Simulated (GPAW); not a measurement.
Input of a GPAW 26.7.0 run:

File run.py:

```python
from ase import Atoms
from ase.calculators.mixing import SumCalculator
from ase.filters import FrechetCellFilter
from ase.io import write
from ase.optimize import BFGS
from dftd3.ase import DFTD3
from gpaw import GPAW, PW

atoms = Atoms(['Sn', 'Sn'],
              cell=[[0.0, 3.2333428, 3.2333428],
                    [3.2333428, 0.0, 3.2333428],
                    [3.2333428, 3.2333428, 0.0]],
              scaled_positions=[[0.75, 0.75, 0.75],
                                [0.5, 0.5, 0.5]],
              pbc=True)

calc = GPAW(mode=PW(600),
            xc='RPBE',
            kpts={'size': (7, 7, 7), 'gamma': True},
            occupations={'name': 'fermi-dirac', 'width': 0.05},
            nbands=24,
            convergence={'density': 1e-05, 'forces': 0.0001},
            maxiter=150,
            txt='gpaw.txt')
atoms.calc = SumCalculator([calc, DFTD3(method='rpbe', damping='d3bj')])
opt = BFGS(FrechetCellFilter(atoms), trajectory='relax.traj', logfile='-')
done = opt.run(fmax=0.05, steps=40)
calc.write('gs.gpw')
write('result.traj', atoms)
print('Converged:', done)
print('Cell:', atoms.cell.cellpar().round(4))
print('Volume:', round(atoms.get_volume(), 4))
print(atoms.get_scaled_positions().round(5))
```

Potentials or basis: the program's PAW data sets (release 1.2.1) made for this functional, pw.

Launch:

```bash
$ OMP_NUM_THREADS=1 python run.py
```

Task: Predict the band gap on the k mesh.

Result: None (metal or under the smearing width).

Task: Predict the dispersion energy per atom.

Result: -1.636 eV.

Final structure:
```
Sn
1.0
     0.00000    3.16147    3.16147
     3.16147    0.00000    3.16147
     3.16147    3.16147    0.00000
Sn
2
Direct
  0.75000 0.75000 0.75000
  0.50000 0.50000 0.50000
```

Caveat: the real-space grid changes only in steps as the cell moves.

Time and hardware: the RPBE+D3(BJ) cell relaxation behind this (2 atoms in its input) took 2.1 min of wall time on one thread of Arm Neoverse N1. The host was shared, so the time is rough.
